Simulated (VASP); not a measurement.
The system is GaSe, a slab with vacuum.

```
Se Ga
1.0
     3.77193    0.00000    0.00000
    -1.88596    3.26659    0.00000
     0.00000    0.00000   22.74487
Se Ga
2 2
Direct
  0.33333 0.66667 0.39418
  0.33333 0.66667 0.60584
  0.66667 0.33333 0.44624
  0.66667 0.33333 0.55378
```

Base run:

| Item | Value |
| --- | --- |
| Program | VASP 6.6.1 |
| Functional | HSE06 |
| Potentials or basis | VASP PAW PBE potentials, release 64 (Se, Ga_d) |
| Cutoff | 520 eV |
| k mesh | 6 × 6 × 1 |
| Occupations | gaussian, width 0.03 eV |
| Spin | no spin polarisation |

Its results: band gap on the k mesh 2.98 eV, indirect (least direct gap 3.05 eV); largest force 0.298 eV/Å.

Problem. The run is repeated on the same cell with these changes: functional from HSE06 to PBE0. What comes out?

Solution. Band gap on the k mesh 3.64 eV, indirect (least direct gap 3.71 eV); largest force 0.300 eV/Å.

Caveats: the PAW data sets were made with another functional, which shifts forces and pressure a little.

A k mesh can miss the band edges.

Wall times with 4 atoms in the input: PBE0 band structure, 24 min; HSE06 band structure, 31 min. They ran on 2 MPI ranks of Intel Xeon Platinum 8375C (Ice Lake). Launch command: `mpirun -np 2 vasp_std > vasp.out`. Each time covers all that its run computed. The hosts were shared with other jobs, which can slow a run.
